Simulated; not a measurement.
AlCu: the effect of functional

Crystal: AlCu.

```
Cu Al
1.0
     2.97739    0.00000    0.00000
     0.00000    2.97739    0.00000
     0.00000    0.00000    2.97739
Cu Al
1 1
Direct
  0.50000 0.50000 0.50000
  0.00000 0.00000 0.00000
```

The cell comes from a database or a generator and needn't be the stable form of this composition.

The cell isn't the ideal one: volume scaled by 0.98.

Alike in all runs:

* Program: an electronic-structure code
* Task: single point
* Potentials or basis: all-electron LAPW, scalar-relativistic
* Cutoff: 237 eV (chosen from the basis error)
* Basis error allowed: 0.001 eV/atom
* k mesh: 9 × 9 × 9
* Occupations: fermi-dirac, width 0.05 eV
* Spin: no spin polarisation

```csv
functional,pressure (GPa)
LDA,?
PBEsol,-2.5
r2SCAN,-2.5
```

**Question.** What does the run with functional LDA give?

**Answer.** Pressure -6.5 GPa.

Wall times with 2 atoms in the input: LDA single point, 8.2 s; r2SCAN single point, 11 s. They ran on one thread of Intel Xeon at 2.7 GHz. This isn't a like-for-like benchmark. The hosts were shared with other jobs. The program was a development build.
